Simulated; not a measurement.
# CuPt (R-3m): notebook, part 2 of 2

Earlier steps stand in the parts before.

## (3) Relaxation of cell and atoms, RPBE+D3(BJ)

The input, input.yaml:

```yaml
crystal:
  lattice:
    - [1.3622969706, 0.7865225227, 4.24445499]
    - [-1.3622969706, 0.7865225227, 4.24445499]
    - [0.0, -1.5730450454, 4.24445499]
  atoms:
    - { symbol: Pt, position: [0.5, 0.5, 0.5] }
    - { symbol: Cu, position: [0.0, 0.0, 0.0] }
hamiltonian:
  xc: rpbe
  pseudopotentials: { kind: paw }
  dispersion: d3bj
kpoints:
  mp_grid: { grid: [11, 11, 11] }
scf:
  occupations: { method: fermi_dirac, width: 0.05 }
output:
  forces: true
  stress: true
  eigenvalues: true
  write_density: true
  write_potential: true
  elf: true
  volumetric_format: npy
relax:
  f_tol: 0.01
  max_steps: 40
  cell: { stress_tol: 0.05 }
```

Potentials or basis: built-in PAW.

Command:

```sh
$ dft run input.yaml --threads 2 --pin off --max-ram 5632MiB --backend cpu --events-out ev --progress --plain --runs-dir out
```

Output:

```text
Warning: RAYON_NUM_THREADS=2 ignored (pool sized by the plan → 2); use --threads N
basis.fft_grid_basis auto: the FFT boxes are laid along the combinations [[1, -1, 0], [0, 1, 0], [0, -1, 1]] of the cell's own vectors, 2.725, 4.527 and 2.725 Å long. The dense box has 20×32×20 points. Along the cell's own vectors, as sized, it would have 32×32×32, 2.56 times as many. Of the 12 symmetry operations that the crystal satisfies within crystal.symmetry.tolerance (time reversal apart; of a slab, those that keep its plane) the dense box along the cell's own vectors carries 12, and the one as laid loses 8 of those. basis.fft_grid_basis: typed keeps the cell's own vectors: state it where this run's energies or levels are differenced outside the engine with another run's, or held beside a run that keeps those vectors. Those combinations have planes normal to reciprocal vector 3, as the cell's own vectors have. Each planar average written beside output.write_density, output.write_potential has a row for each plane of the box: 20. The volumetric files lie along those combinations, not along the cell's own vectors: a cube or XSF file states them, and fields.json those of NumPy files.
Engine: dft, x86_64-unknown-linux-gnu
Pseudopotentials: kind: paw
Pseudopotential: Pt, paw, valence charge 18, recommended cutoff 420 eV (normal), Pt.paw
Pseudopotential: Cu, paw, valence charge 19, recommended cutoff 420 eV (normal), Cu.paw
Functional definition: RPBE
  parameter kappa = 0.804
  parameter beta = 0.06672455060314922
  exchange = rpbe_x(kappa = kappa, mu = beta*pi^2/3)
  correlation = pbe_c(beta = beta)
Crystal: 2 atoms, lattice volume = 27.287 Å³
Basis set: ecut = 420 eV, 537 PW (Γ), FFT grids on a1−a2, a2, −a2+a3, exchange–correlation on 40×64×40 points (8 copies of the dense FFT grid, shifted against one another)
Bands: 23, of which v1, the nominal top of the filled ones, is band 19 counted from 1 (18 counted from 0)
Symmetry: 12 space group operations
Space group: R-3m (ITA 166), of the structure as read, at distance tolerance 3.0e-5 Å
k-points: 146 of 1331
Non-local potential: Pt, projectors of the file, l = 0: 3, l = 1: 2, l = 2: 2, l = 3: 1
Non-local potential: Cu, projectors of the file, l = 0: 3, l = 1: 2, l = 2: 3, l = 3: 1
PAW form: soft (Blöchl's): semilocal exchange-correlation on the pseudo side does not see the compensation charge
PAW frozen core: Pt, regenerated for the run's functional, and the local potential with it (the file was generated under x = pbe(κ = 0.804, μ = 0.2195149727645171), c = pbe(β = 0.06672455060314922))
PAW frozen core: Cu, regenerated for the run's functional, and the local potential with it (the file was generated under x = pbe(κ = 0.804, μ = 0.2195149727645171), c = pbe(β = 0.06672455060314922))
PAW one-centre angular grid: Pt, 590 points (default); XC on 64 Gauss nodes
PAW one-centre angular grid: Cu, 590 points (default); XC on 64 Gauss nodes
Initial density: superposition of atomic densities (neutral atoms: chi_scale 0, normalization atom), corrected by the library's trained network
Initial wavefunctions: pseudopotential atomic-orbital guess
Functional: x = rpbe, c = pbe(β = 0.06672455060314922)
SCF iter   1: F=—  HF=-19174.465984 eV  |F-HF|=—  |Δ(HF+E_count)|=         —  Δρ=8.79e-3  dr2=9.98e-3  ethr=1.77e-3  ⟨swp⟩=5.7  Hψ=13160  notcnv=0
preconditioner: auto → Kerker (q_TF=auto, 2.870 Å⁻¹)  [metal: Δε(μ)=0.041 eV  Ē_g=10.768 eV  σ=0.050 eV  W_gap=0.20  n_scr=14 (ndim 8)  ℏωp=32.6 eV  f_vac=0.000  D(μ)=1.07/eV (n_scr^D=2)]
SCF iter   2: F=—  HF=-19174.465569 eV  |F-HF|=—  |Δ(HF+E_count)|=   4.16e-4  Δρ=2.93e-3  dr2=1.19e-3  ethr=2.70e-5  ⟨swp⟩=2.1  Hψ=6894  notcnv=0  defer=21
SCF iter   3: F=—  HF=-19174.465449 eV  |F-HF|=—  |Δ(HF+E_count)|=   1.20e-4  Δρ=1.65e-3  dr2=3.98e-4  ethr=3.22e-6  ⟨swp⟩=2.3  Hψ=4968  notcnv=0  defer=21
SCF iter   4: F=—  HF=-19174.465407 eV  |F-HF|=—  |Δ(HF+E_count)|=   4.19e-5  Δρ=2.75e-4  dr2=2.58e-5  ethr=1.08e-6  ⟨swp⟩=2.4  Hψ=4710  notcnv=0  defer=21
SCF iter   5: F=—  HF=-19174.465411 eV  |F-HF|=—  |Δ(HF+E_count)|=   4.46e-6  Δρ=1.04e-4  dr2=3.56e-6  ethr=6.97e-8  ⟨swp⟩=2.6  Hψ=4701  notcnv=0  defer=21
SCF iter   6: F=—  HF=-19174.465411 eV  |F-HF|=—  |Δ(HF+E_count)|=   8.71e-7  Δρ=2.03e-5  dr2=2.30e-7  ethr=9.61e-9  ⟨swp⟩=2.5  Hψ=4832  notcnv=0  defer=21
SCF iter   7: F=—  HF=-19174.465411 eV  |F-HF|=—  |Δ(HF+E_count)|=   1.55e-8  Δρ=1.81e-5  dr2=1.15e-7  ethr=2.70e-10  ⟨swp⟩=8.6  Hψ=22123  notcnv=0
SCF iter   8: F=-19174.465411 eV  HF=-19174.465411 eV  |F-HF|=1.26e-8  |Δ(HF+E_count)|=   1.71e-8  Δρ=4.26e-6  dr2=1.06e-8  ethr=2.70e-10  ⟨swp⟩=7.5  Hψ=19159  notcnv=0
SCF 1 converged in 8 iterations: F = -19174.465411 eV  dr2 = 1.06e-8
[... 91 lines left out ...]
SCF iter   6: F=-19174.861971 eV  HF=-19174.861971 eV  |F-HF|=3.64e-12  |Δ(HF+E_count)|=  3.64e-12  Δρ=8.74e-9  dr2=1.05e-14  ethr=1.00e-12  ⟨swp⟩=1.0  Hψ=3358  notcnv=0
iter 7 did not close the SCF: its close was put off for the readings that it lacked (scf_convergence_deferred on its scf_iter line)
SCF iter   7: F=-19174.861971 eV  HF=-19174.861971 eV  |F-HF|=3.64e-12  |Δ(HF+E_count)|=  7.28e-12  Δρ=2.19e-9  dr2=9.83e-16  ethr=1.00e-12  ⟨swp⟩=1.0  Hψ=3358  notcnv=0
SCF iter   8: F=-19174.861971 eV  HF=-19174.861971 eV  |F-HF|=0.00e0  |Δ(HF+E_count)|=  3.64e-12  Δρ=7.90e-10  dr2=1.37e-16  ethr=1.00e-12  ⟨swp⟩=2.0  Hψ=8687  notcnv=0
SCF 8 converged in 8 iterations: F = -19174.861971 eV  dr2 = 1.37e-16
relax step   8: F+E_penalty+E_count = -19174.86197085 eV  Δ(F+E_penalty+E_count) = -8.692e-6 eV  max|allowed force component| = 1.788e-29 eV/Å  Δτ_max = 0.0000 Å  P = +0.000 GPa  Ω = 23.885 Å³  stress off target by 7.84e-4 GPa  SCF on the basis re-selected at this cell (its energy is not comparable with the rows above)  (8 SCF iters)
basis re-selected at this cell: Δ(F+E_penalty+E_count) = -8.692e-6 eV, ΔP = -0.000 GPa vs the last step (what re-selecting the basis moved, of the pressure what is left beyond the Pulay correction that the steps carried, after the strain that the cell walked since its last selection, with what the two solves' SCF thresholds leave and, on support functions, any second-order correction that the steps lacked; it is no measure of the basis error at this ecutwfc). This SCF's stress stands 7.84e-4 GPa from its target on what of the cell is left free (relax.cell.stress_tol is 5.00e-2 GPa) and its largest allowed force component is 1.79e-29 eV/Å (relax.f_tol is 1.00e-2 eV/Å): within both
SCF converged after 8 iterations
Free energy (F): -19174.861971 eV
Harris-Foulkes:  -19174.861971 eV  (|F-HF|=0.00e0)
Internal energy: -19174.852983 eV  (E = F + TS)
E sigma→0 (E₀):  -19174.857477 eV
Entropy (-TS):   -0.008988 eV (-4.494 meV/atom)
Fermi energy:    23.724036 eV
--- Per-component energies (eV) ---
  E_band       = -356.304716
  E_kinetic    = 946.517576
  E_local      = -5239.164091  (includes V_loc(G=0)·N_el)
  E_nonlocal   = 590.628503
  E_hartree    = 2255.554767
  E_xc         = -355.291985
  E_vxc        = -423.295565  (∫ρ·V_xc dr)
  E_paw        = -11137.595185  (= ΣΔE_a)
  E_vpaw       = -742.101197  (= ΣTr[D̂ρ^β])
  E_aug_tail   = 0.000526  (compensation charges beyond the density's cutoff)
  E_ewald      = -6227.403448
  E_disp       = -8.020062  (pairwise vdW)
  E_core_change = -0.079582  (= ΣΔE_core)
  E_smearing   = -0.008988  (= −TS)
  E_closure    = -0.000000  (closes the sum)
  Σ components = -19174.861971   (vs F -19174.861971, Δ=0.00e0)
--- Forces (eV/Å), atoms counted from 1 ---
  atom   1  Pt     0.00000000     0.00000000     0.00000000
  atom   2  Cu    -0.00000000     0.00000000    -0.00000000
  max |Σ_I F_I| component: 3.16e-29 eV/Å
--- Stress (GPa, compression-positive) ---
        0.000784       0.000000      -0.000000
        0.000000       0.000784      -0.000000
       -0.000000      -0.000000      -0.000462
  P = ⅓ Tr σ = 0.0004 GPa (0.004 kbar)
--- Band table (eV; the first three rows and the last of 146) ---
  k-point 0: bands = ["-88.8726", "-74.9036", "-46.2305", "-46.1207", "-46.1207", "-29.0993", "-28.9081", "-28.9081", "12.8590", "16.4275", "19.4023", "19.4023", "20.4490", "20.4490", "20.6923", "21.7516", "21.7516", "23.3484", "23.4881", "23.4881", "30.7700", "39.0457", "42.6606"]
  k-point 1: bands = ["-88.8721", "-74.8993", "-46.2298", "-46.1259", "-46.1220", "-29.0919", "-28.9661", "-28.9220", "13.1987", "16.6693", "19.2071", "19.6475", "20.2595", "20.5185", "20.7519", "21.6138", "21.7941", "21.9164", "23.3789", "25.2332", "30.8341", "39.5830", "41.7673"]
  k-point 2: bands = ["-88.8705", "-74.8876", "-46.2278", "-46.1399", "-46.1256", "-29.1198", "-29.0720", "-28.9590", "14.1356", "17.2692", "18.8325", "19.6071", "20.2576", "20.7478", "20.8424", "20.9339", "21.5120", "21.9742", "23.0880", "26.9942", "31.1943", "38.0363", "41.1603"]
  k-point 145: bands = ["-88.8720", "-74.8993", "-46.2286", "-46.1259", "-46.1220", "-29.0977", "-28.9661", "-28.9222", "14.6550", "16.6342", "19.1687", "19.3841", "20.0144", "20.4021", "20.9084", "21.0091", "21.3980", "21.5468", "22.6501", "22.9176", "37.4022", "40.0313", "40.6691"]
--- Relaxed structure (6 steps of the walk, 6 accepted, 2 SCFs on fresh bases) ---
  F+E_penalty+E_count = -19174.86197085 eV   max|allowed force component| = 1.788e-29 eV/Å   (the final SCF, on the basis selected at the relaxed cell)
  cell:  # Å, volume = 23.8850 Å³
    - [1.3033707396280556, 0.7525014473781393, 4.0588161109349565]
    - [-1.3033707396280556, 0.7525014473781393, 4.0588161109349565]
    - [-2.73287329756645e-17, -1.5050028947562786, 4.0588161109349565]
  atoms:
    - { symbol: Pt, position: [0.5, 0.5, 0.5] }
    - { symbol: Cu, position: [-5.65700031972316e-35, 5.572045963490545e-35, -5.561029339914552e-36] }
```

It took 63 s on 2 threads of Intel Xeon at 2.50GHz (Skylake/Cascade Lake), shared host; peak memory 0.43 GiB.

Results:

```
Free energy                            : -19174.8620 eV
Relaxed volume                         : 11.94 Å³/atom
Relaxed cell                           : a = 4.329 Å, b = 4.329 Å, c = 4.329 Å, α = 35.05°, β = 35.05°, γ = 35.05°
Space group after relaxing (to 0.05 Å) : R-3m (No. 166)
Energy gained by relaxing              : 198.3 meV/atom
Ionic steps                            : 8
Pressure after relaxing                : 0.0 GPa
Band gap on the k mesh                 : none (metal or under the smearing width)
```

Step by step:
```
step  energy change (eV)  largest force (eV/Å)  volume (Å³)
   1              0.0000                0.0000        27.29
   2             -0.3963                0.0000        23.79
   3             -0.4005                0.0000        23.92
   4             -0.4006                0.0000        23.87
   5             -0.4006                0.0000        23.88
   6             -0.3966                0.0000        23.88
   7             -0.3966                0.0000        23.89
   8             -0.3966                0.0000        23.89
```

Final structure:
```cif
data_structure
_symmetry_space_group_name_H-M 'P 1'
_symmetry_Int_Tables_number 1
_cell_length_a 4.3289
_cell_length_b 4.3289
_cell_length_c 4.3289
_cell_angle_alpha 35.046
_cell_angle_beta 35.046
_cell_angle_gamma 35.046
_cell_volume 23.89
loop_
_atom_site_label
_atom_site_type_symbol
_atom_site_fract_x
_atom_site_fract_y
_atom_site_fract_z
_atom_site_occupancy
Pt1 Pt 0.50000 0.50000 0.50000 1
Cu1 Cu 0.00000 0.00000 0.00000 1
```

Caveat: the plane-wave basis is chosen anew once the cell has moved, so the energies of steps on either side of that aren't comparable; pairwise dispersion overbinds metals, which lowers pressure and volume; the PAW data sets come from PBE, with cores solved anew for the run's functional, which leaves a small shift of forces and pressure. The run has no spin-orbit coupling, so splittings on Pt are missing.

## (4) Relaxation of cell and atoms, RPBE+D4

Edit input.yaml of step 3 so:

```diff
@@ -11,3 +11,3 @@
   pseudopotentials: { kind: paw }
-  dispersion: d3bj
+  dispersion: d4
 kpoints:
@@ -20,6 +20,2 @@
   eigenvalues: true
-  write_density: true
-  write_potential: true
-  elf: true
-  volumetric_format: npy
 relax:
```

Command:

```sh
$ dft run input.yaml --threads 2 --pin off --max-ram 5632MiB --backend cpu --events-out ev --progress --plain --runs-dir out
```

Run time: 36 s. Hardware: 2 threads of Intel Xeon at 2.50GHz (Skylake/Cascade Lake), shared host; peak memory 0.43 GiB.

It converged, with:

```
Free energy                            : -19169.9482 eV
Relaxed volume                         : 13.44 Å³/atom
Relaxed cell                           : a = 4.510 Å, b = 4.510 Å, c = 4.510 Å, α = 34.95°, β = 34.95°, γ = 34.95°
Space group after relaxing (to 0.05 Å) : R-3m (No. 166)
Energy gained by relaxing              : 2.1 meV/atom
Ionic steps                            : 5
Pressure after relaxing                : 0.0 GPa
Band gap on the k mesh                 : none (metal or under the smearing width)
```

Step by step:
```tsv
step	energy change (eV)	largest force (eV/Å)	volume (Å³)
1	0.0000	0.0000	27.29
2	-0.0039	0.0000	26.70
3	-0.0046	0.0000	26.88
4	-0.0046	0.0000	26.88
5	-0.0043	0.0000	26.88
```

Final structure:
```xyz
2
Lattice="1.3543 0.7819 4.2298 -1.3543 0.7819 4.2298 0.0000 -1.5639 4.2298" Properties=species:S:1:pos:R:3 pbc="T T T"
Pt    0.0000    0.0000    6.3447
Cu    0.0000    0.0000    0.0000
```

Levels at points of the mesh, in eV from the Fermi level:
| k point | band 17 | band 18 | band 19 | band 20 | band 21 | band 22 |
| --- | --- | --- | --- | --- | --- | --- |
| (0.00, 0.00, 0.00) | -1.67 | -0.24 | -0.24 | -0.04 | 6.10 | 15.49 |

Caveat: the plane-wave basis is chosen anew once the cell has moved, so the energies of steps on either side of that aren't comparable; pairwise dispersion overbinds metals, which lowers pressure and volume; the PAW data sets come from PBE, with cores solved anew for the run's functional, which leaves a small shift of forces and pressure. Spin-orbit coupling is left out, which matters for the levels of Pt.

## (5) Summary

```csv
level,gap on the mesh (eV),pressure (GPa),relaxed volume (Å³/atom)
PBEsol+D4,none,0.0,13.17
RPBE+D3(BJ),none,0.0,11.94
RPBE+D4,none,0.0,13.44
```

Alike in all rows: task relaxation of cell and atoms; potentials or basis built-in PAW; no spin polarisation; cell relaxed; k mesh 11 × 11 × 11; cutoff (eV) 420; smearing fermi-dirac 0.05 eV.

Caveats: the plane-wave basis is chosen anew once the cell has moved, so the energies of steps on either side of that aren't comparable; pairwise dispersion overbinds metals, which lowers pressure and volume; the PAW data sets come from PBE, with cores solved anew for the run's functional, which leaves a small shift of forces and pressure.

Total energies depend on the potentials used, so only differences within one code and one set of settings carry meaning.
